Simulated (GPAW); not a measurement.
# EuSe (Fm-3m) in GPAW: reference runs

Aim: a first look at EuSe with PBE, on the cell as given and on a disturbed one.

All numbers are computed with GPAW 26.7.0; they aren't measurements. Logs are shortened: lines on timing, memory, paths and dates and some standing lists are left out, and cuts for length are marked. The log counts tension as positive stress, the text compression.

## 1. Starting point

The structure is cubic, space group Fm-3m (No. 225). The conventional cell has a = 6.191 Å, b = 6.191 Å, c = 6.191 Å, α = 90.00°, β = 90.00°, γ = 90.00°. Eu (site symmetry m-3m) is surrounded by 6 Se at 3.10 Å. Se (site symmetry m-3m) is surrounded by 6 Eu at 3.10 Å.

## 2. Single point, PBE, collinear spin, ferromagnetic start

run.py

```python
from ase import Atoms
from ase.dft.bandgap import bandgap
from ase.io import write
from ase.units import Bohr, GPa
from gpaw import GPAW, PW
from gpaw.elf import elf_from_dft_calculation

atoms = Atoms(['Eu', 'Se'],
              cell=[[0.0, 3.0955, 3.0955],
                    [3.0955, 0.0, 3.0955],
                    [3.0955, 3.0955, 0.0]],
              scaled_positions=[[0.0, 0.0, 0.0],
                                [0.5, 0.5, 0.5]],
              pbc=True)
atoms.set_initial_magnetic_moments([7.0, 0.0])

calc = GPAW(mode=PW(800),
            xc='PBE',
            kpts={'size': (8, 8, 8), 'gamma': True},
            occupations={'name': 'fermi-dirac', 'width': 0.05},
            nbands=25,
            convergence={'density': 1e-05, 'energy': 1e-05},
            maxiter=150,
            txt='gpaw.txt')
atoms.calc = calc
energy = atoms.get_potential_energy()
forces = atoms.get_forces()
stress = atoms.get_stress()
calc.write('gs.gpw')
write('result.traj', atoms)
print(f'Energy: {energy:.6f} eV')
print('Forces (eV/A):')
print(forces.round(4))
print('Stress (GPa):', (stress / GPa).round(3))
print('Moments:', calc.get_magnetic_moments().round(3))
print('Fermi level:', round(calc.get_fermi_level(), 4), 'eV')
print(f'Gap: {bandgap(calc)[0]:.4f} eV, direct: {bandgap(calc, direct=True)[0]:.4f} eV')

# fields on the real-space grid
write('density.cube', atoms, data=calc.get_pseudo_density() * Bohr**3)
write('potential.cube', atoms, data=calc.get_electrostatic_potential())
write('spin.cube', atoms, data=(calc.get_pseudo_density(spin=0) - calc.get_pseudo_density(spin=1)) * Bohr**3)
write('elf.cube', atoms, data=elf_from_dft_calculation(calc).data)
```

Potentials or basis: GPAW PAW data sets (gpaw-data 1.2.1), pw.

On the command line:

```
OMP_NUM_THREADS=1 python run.py
```

gpaw.txt:

```text
__  _  _
 | _ |_)|_||  |
 |__||  | ||/\| - 26.7.0

Input parameters:
  mode=PW(ecut=800.0),
  convergence={'density': 1e-05, 'energy': 1e-05},
  kpts=MonkhorstPack(size=(8, 8, 8), gamma=True),
  maxiter=150,
  nbands=25,
  occupations=Occupations(name='fermi-dirac', width=0.05),
  xc=XC(name='PBE')

Diagonalizing LCAO Hamiltonian
Converting LCAO to pw mode

                Se

       Eu

Atoms  # Å, Bohr magnetons
|   | symbol |        x |        y |        z |    initial magnetic moments |
|---|--------|----------|----------|----------|-----------------------------|
| 0 |     Eu | 0.000000 | 0.000000 | 0.000000 | ( 0.0000,  0.0000,  7.0000) |
| 1 |     Se | 3.095500 | 3.095500 | 3.095500 | ( 0.0000,  0.0000,  0.0000) |

Unit cell  # Å
| periodic |        x |        y |        z |  lengths |    angles |
|----------|----------|----------|----------|----------|-----------|
|      yes | 0.000000 | 3.095500 | 3.095500 | 4.377698 | 60.000000 |
|      yes | 3.095500 | 0.000000 | 3.095500 | 4.377698 | 60.000000 |
|      yes | 3.095500 | 3.095500 | 0.000000 | 4.377698 | 60.000000 |

Number of symmetries: 48
Symmetry operations  # r_c * U_cc + t_c -> r_c
|    | kind |            matrix            |
|----|------|------------------------------|
|  0 |  σ   |  1, 0, 0,  1, 0,-1,  1,-1, 0 |
|  1 |  C2  |  1, 0, 0,  1,-1, 0,  1, 0,-1 |
|  2 |  E   |  1, 0, 0,  0, 1, 0,  0, 0, 1 |
|  3 |  σ   |  1, 0, 0,  0, 0, 1,  0, 1, 0 |
|  4 |  C4  |  1, 0,-1,  1, 0, 0,  1,-1, 0 |
|  5 |  S6  |  1, 0,-1,  1,-1, 0,  1, 0, 0 |
|  6 |  σ   |  1, 0,-1,  0, 1,-1,  0, 0,-1 |
|  7 |  C3  |  1, 0,-1,  0, 0,-1,  0, 1,-1 |
|  8 |  S6  |  1,-1, 0,  1, 0, 0,  1, 0,-1 |
|  9 |  C4  |  1,-1, 0,  1, 0,-1,  1, 0, 0 |
| 10 |  C3  |  1,-1, 0,  0,-1, 1,  0,-1, 0 |
| 11 |  σ   |  1,-1, 0,  0,-1, 0,  0,-1, 1 |
| 12 |  σ   |  0, 1, 0,  1, 0, 0,  0, 0, 1 |
| 13 |  C4  |  0, 1, 0,  0, 1,-1, -1, 1, 0 |
| 14 |  C3  |  0, 1, 0,  0, 0, 1,  1, 0, 0 |
| 15 |  S6  |  0, 1, 0, -1, 1, 0,  0, 1,-1 |
| 16 |  C2  |  0, 1,-1,  1, 0,-1,  0, 0,-1 |
| 17 |  σ   |  0, 1,-1,  0, 1, 0, -1, 1, 0 |
| 18 |  S4  |  0, 1,-1,  0, 0,-1,  1, 0,-1 |
| 19 |  C4  |  0, 1,-1, -1, 1, 0,  0, 1, 0 |
| 20 |  C3  |  0, 0, 1,  1, 0, 0,  0, 1, 0 |
| 21 |  σ   |  0, 0, 1,  0, 1, 0,  1, 0, 0 |
| 22 |  S6  |  0, 0, 1,  0,-1, 1, -1, 0, 1 |
| 23 |  C4  |  0, 0, 1, -1, 0, 1,  0,-1, 1 |
| 24 |  S4  |  0, 0,-1,  1, 0,-1,  0, 1,-1 |
| 25 |  C3  |  0, 0,-1,  0, 1,-1,  1, 0,-1 |
| 26 |  C2  |  0, 0,-1,  0,-1, 0, -1, 0, 0 |
| 27 |  S6  |  0, 0,-1, -1, 0, 0,  0,-1, 0 |
| 28 |  S4  |  0,-1, 1,  1,-1, 0,  0,-1, 0 |
| 29 |  C4  |  0,-1, 1,  0, 0, 1, -1, 0, 1 |
| 30 |  C2  |  0,-1, 1,  0,-1, 0,  1,-1, 0 |
| 31 |  σ   |  0,-1, 1, -1, 0, 1,  0, 0, 1 |
| 32 |  C3  |  0,-1, 0,  1,-1, 0,  0,-1, 1 |
| 33 |  S6  |  0,-1, 0,  0, 0,-1, -1, 0, 0 |
| 34 |  S4  |  0,-1, 0,  0,-1, 1,  1,-1, 0 |
| 35 |  C2  |  0,-1, 0, -1, 0, 0,  0, 0,-1 |
| 36 |  C2  | -1, 1, 0,  0, 1, 0,  0, 1,-1 |
| 37 |  S6  | -1, 1, 0,  0, 1,-1,  0, 1, 0 |
[... 95 lines left out ...]
    |------|--------|-------------|----------|
    |   4s |  2.000 |     -17.277 |    0.847 |
    |   4p |  4.000 |      -6.512 |    1.005 |
    |    s |        |       9.935 |    0.847 |
    |    p |        |      20.699 |    1.005 |
    |    d |        |       0.000 |    0.847 |

    Using partial waves for Se as LCAO basis

Reference energy: -361184.343742  # eV

eigensolver:
  PPCG
  Converge bands: occupied
  niter=2

density mixing:
  MSR1-Mixer
  Pratt-step length: 0.05
  Maximum mixing coefficient: 0.75
  Old densities: 10
  SVD Regularization: 0.005
  Good broyden scale: 1.0
  Trust region scale: 1.0
  Backstep threshold: 4.0
  History deletion threshold: 6.0
  Fourier metric: weight=20.0, sigma=0.015

occupation numbers:
  Fermi-Dirac:
    width: 0.0500  # eV

poisson solver:
  ecut: 6400.0  # eV

xc functional:
  name: PBE with 2 nearest neighbor stencil

convergence criteria:
- Maximum integral of absolute [dens]ity change: 1e-05 electrons / valence electron
- Maximum [total energy] change in last 3 cyles: 1e-05 eV / valence electron
- Maximum integral of absolute [eigenst]ate change: 4e-08 eV^2 / valence electron
maximum number of iterations: 150

SCF iterations
|iter     | |      energy | eigst |  dens |  magmom |
|---------|-|-------------|-------|-------|---------|
|iter:   1| |  -18.110922 | -0.82 |       |  +7.0097|
|iter:   2| |  -17.652851 | -1.90 | -0.95 |  +6.9843|
|iter:   3| |  -17.536217 | -2.36 | -1.20 |  +6.9746|
|iter:   4| |  -17.493572 | -1.99 | -1.33 |  +6.9683|
|iter:   5| |  -17.493078 | -3.71 | -1.44 |  +6.9632|
|iter:   6| |  -17.481236 | -2.87 | -1.56 |  +6.9587|
|iter:   7| |  -17.485443 | -3.16 | -2.00 |  +6.9727|
|iter:   8| |  -17.482882 | -3.83 | -2.04 |  +6.9875|
|iter:   9| |  -17.482810 | -4.14 | -2.43 |  +6.9927|
|iter:  10| |  -17.482859c| -5.76 | -3.16 |  +6.9907|
|iter:  11| |  -17.482890c| -6.53 | -3.45 |  +6.9881|
|iter:  12| |  -17.482897c| -7.75c| -4.28 |  +6.9880|
|iter:  13| |  -17.482898c| -7.80c| -4.90 |  +6.9880|
|iter:  14| |  -17.482899c| -8.95c| -5.53c|  +6.9880|

Converged in 14 steps
Energy contributions relative to reference atoms: (reference = -361184.343742)

Energy contributions:
  Kinetic:          20.672109
  Coulomb:         -19.140593
  Zero:             -0.057981
  External:          0.000000
  Xc:              -18.951937
  Entropy:          -0.008995
  Spinorbit:         0.000000
  ----------------------------
  Free energy:     -17.487396
  Extrapolated:    -17.482899

dipole moment: (-34.266491, -34.266491, -34.266491)  # |e|*Ang

Total magnetic moment: (0.000000, 0.000000, 6.987998)

Local magnetic moments
|        x |        y |         z |
|----------|----------|-----------|
| 0.000000 | 0.000000 |  6.638762 |  # Eu   0
| 0.000000 | 0.000000 | -0.050239 |  # Se   1

Fermi level: 7.703
Eigenvalues  # (at kpt = [0.000, 0.000, 0.000])
| band index |      eig [eV] | occ [0-1] |      eig [eV] | occ [0-1] |
|------------|---------------|-----------|---------------|-----------|
|          0 |       -33.843 |     1.000 |       -30.741 |     1.000 |
|        ... |               |           |               |           |
|          2 |       -12.605 |     1.000 |       -10.299 |     1.000 |
|          3 |       -12.605 |     1.000 |       -10.299 |     1.000 |
|          4 |        -5.886 |     1.000 |        -5.890 |     1.000 |
|          5 |         5.267 |     1.000 |         5.429 |     1.000 |
|          6 |         5.267 |     1.000 |         5.429 |     1.000 |
|          7 |         5.267 |     1.000 |         5.429 |     1.000 |
[... 8 lines left out ...]
|         16 |         8.760 |     0.000 |        12.159 |     0.000 |
|         17 |         8.760 |     0.000 |        12.159 |     0.000 |
|        ... |               |           |               |           |
|         24 |        19.905 |     0.000 |        20.729 |     0.000 |

No gap
No difference between direct/indirect transitions

Forces  # eV/Ang
|        x |        y |       z |
|----------|----------|---------|
| -0.00000 | -0.00000 | 0.00000 |  # Eu   0
|  0.00000 |  0.00000 | 0.00000 |  # Se   1

Stress tensor  # eV/Ang^3
|        x |        y |        z |
|----------|----------|----------|
| 0.009840 | 0.000000 | 0.000000 |
| 0.000000 | 0.009840 | 0.000000 |
| 0.000000 | 0.000000 | 0.009840 |

# Writing to gs.gpw (mode='')
```

Run time: 2.4 min. Hardware: 1 thread of Arm Neoverse V1, shared host; peak memory 0.3 GiB.

What came out:

```yaml
Free_energy: -17.4874 eV
Pressure: -1.6 GPa
Band_gap_on_the_k_mesh: none (metal or under the smearing width)
Net_moment: 6.99 μB per cell
Site_moments: Eu +6.64; Se -0.05 μB
```

Levels at points of the mesh, in eV from the Fermi level:
Spin up:
```
           k point  band 13  band 14  band 15  band 16  band 17  band 18
(0.00, 0.00, 0.00)     0.02     0.02     0.02     0.48     1.06     1.06
(0.50, 0.50, 0.00)    -0.33    -0.31    -0.14    -0.14     2.67     2.89
(0.50, 0.50, 0.50)    -0.33    -0.30    -0.28     2.58     3.13     3.34
```
Spin down:
```tsv
k point	band 6	band 7	band 8	band 9	band 10	band 11
(0.00, 0.00, 0.00)	-2.27	-2.27	-2.27	1.02	1.78	1.78
(0.50, 0.50, 0.00)	-3.69	-2.74	-2.74	-0.08	3.32	3.77
(0.50, 0.50, 0.50)	-4.95	-3.43	-3.43	2.61	3.97	4.02
```

Caveat: one-centre terms of the f shell are cut off; spin-orbit coupling is left out, which moves the levels of the heavy elements; a cell with one magnetic atom can't hold antiferromagnetic order, which such compounds often take; without U or exact exchange the f levels are misplaced, which can close gaps and shift moments and volumes. The state reached can hang on the start; a lower one may exist.

## 3. Single point, PBE, collinear spin, ferromagnetic start (atoms moved at random, drawn with an rms of 0.05 Å)

run.py, as its differences from that of step 2:

```diff
@@ -3,5 +3,4 @@
 from ase.io import write
-from ase.units import Bohr, GPa
+from ase.units import GPa
 from gpaw import GPAW, PW
-from gpaw.elf import elf_from_dft_calculation
 
@@ -11,4 +10,4 @@
                     [3.0955, 3.0955, 0.0]],
-              scaled_positions=[[0.0, 0.0, 0.0],
-                                [0.5, 0.5, 0.5]],
+              scaled_positions=[[0.01112, -0.001733, -0.005022],
+                                [0.502707, 0.493149, 0.503863]],
               pbc=True)
@@ -37,7 +36 @@
 print(f'Gap: {bandgap(calc)[0]:.4f} eV, direct: {bandgap(calc, direct=True)[0]:.4f} eV')
-
-# fields on the real-space grid
-write('density.cube', atoms, data=calc.get_pseudo_density() * Bohr**3)
-write('potential.cube', atoms, data=calc.get_electrostatic_potential())
-write('spin.cube', atoms, data=(calc.get_pseudo_density(spin=0) - calc.get_pseudo_density(spin=1)) * Bohr**3)
-write('elf.cube', atoms, data=elf_from_dft_calculation(calc).data)
```

Potentials or basis: GPAW PAW data sets (gpaw-data 1.2.1), pw.

On the command line:

```
OMP_NUM_THREADS=1 python run.py
```

Run time: 20 min. Hardware: 1 thread of Arm Neoverse V1, shared host; peak memory 1.1 GiB.

Results (log left out):

```yaml
Free_energy: -17.4847 eV
Pressure: -1.5 GPa
Largest_force: 0.124 eV/Å
Band_gap_on_the_k_mesh: none (metal or under the smearing width)
Net_moment: 6.99 μB per cell
Site_moments: Eu +6.64; Se -0.05 μB
```

Forces in eV/Å, atoms in the order of the input:
```
Eu   0.033  0.004 -0.119
Se  -0.033 -0.004  0.119
```

Stress tensor (GPa, compression positive):
```
-1.57  0.00  0.00
 0.00 -1.58  0.00
 0.00  0.00 -1.49
```

Levels at points of the mesh, in eV from the Fermi level:
Spin up:
```
           k point  band 12  band 13  band 14  band 15  band 16  band 17  band 18  band 19
(0.00, 0.00, 0.00)    -0.28     0.02     0.02     0.02     0.47     1.06     1.06     1.06
(0.00, 0.00, 0.50)    -0.33    -0.33    -0.30    -0.28     2.57     3.13     3.34     3.34
(0.00, 0.50, 0.00)    -0.33    -0.33    -0.30    -0.28     2.57     3.13     3.34     3.34
(0.00, 0.50, 0.50)    -0.34    -0.34    -0.31    -0.14    -0.13     2.67     2.89     4.07
(0.50, 0.00, 0.00)    -0.33    -0.33    -0.30    -0.28     2.57     3.13     3.34     3.34
(0.50, 0.00, 0.50)    -0.34    -0.34    -0.31    -0.14    -0.13     2.67     2.89     4.07
(0.50, 0.50, 0.00)    -0.34    -0.34    -0.31    -0.14    -0.14     2.67     2.89     4.06
(0.50, 0.50, 0.50)    -0.33    -0.33    -0.30    -0.28     2.57     3.13     3.34     3.34
```
Spin down:
| k point | band 4 | band 5 | band 6 | band 7 | band 8 | band 9 | band 10 | band 11 | band 12 | band 13 |
| --- | --- | --- | --- | --- | --- | --- | --- | --- | --- | --- |
| (0.00, 0.00, 0.00) | -18.00 | -13.59 | -2.28 | -2.28 | -2.28 | 1.02 | 1.78 | 1.79 | 1.79 | 2.62 |
| (0.00, 0.00, 0.50) | -18.02 | -12.80 | -4.95 | -3.43 | -3.43 | 2.60 | 3.96 | 4.02 | 4.02 | 4.31 |
| (0.00, 0.50, 0.00) | -18.02 | -12.80 | -4.95 | -3.43 | -3.43 | 2.60 | 3.96 | 4.02 | 4.02 | 4.31 |
| (0.00, 0.50, 0.50) | -18.09 | -13.27 | -3.69 | -2.75 | -2.74 | -0.07 | 3.31 | 3.77 | 4.17 | 4.24 |
| (0.50, 0.00, 0.00) | -18.02 | -12.80 | -4.95 | -3.43 | -3.43 | 2.60 | 3.96 | 4.02 | 4.02 | 4.31 |
| (0.50, 0.00, 0.50) | -18.09 | -13.27 | -3.69 | -2.75 | -2.74 | -0.07 | 3.31 | 3.77 | 4.17 | 4.24 |
| (0.50, 0.50, 0.00) | -18.09 | -13.27 | -3.69 | -2.74 | -2.74 | -0.08 | 3.32 | 3.77 | 4.16 | 4.24 |
| (0.50, 0.50, 0.50) | -18.02 | -12.80 | -4.95 | -3.43 | -3.43 | 2.60 | 3.96 | 4.02 | 4.02 | 4.31 |

Caveat: one-centre terms of the f shell are cut off; spin-orbit coupling is left out, which moves the levels of the heavy elements; a cell with one magnetic atom can't hold antiferromagnetic order, which such compounds often take; without U or exact exchange the f levels are misplaced, which can close gaps and shift moments and volumes. The state reached can hang on the start; a lower one may exist.
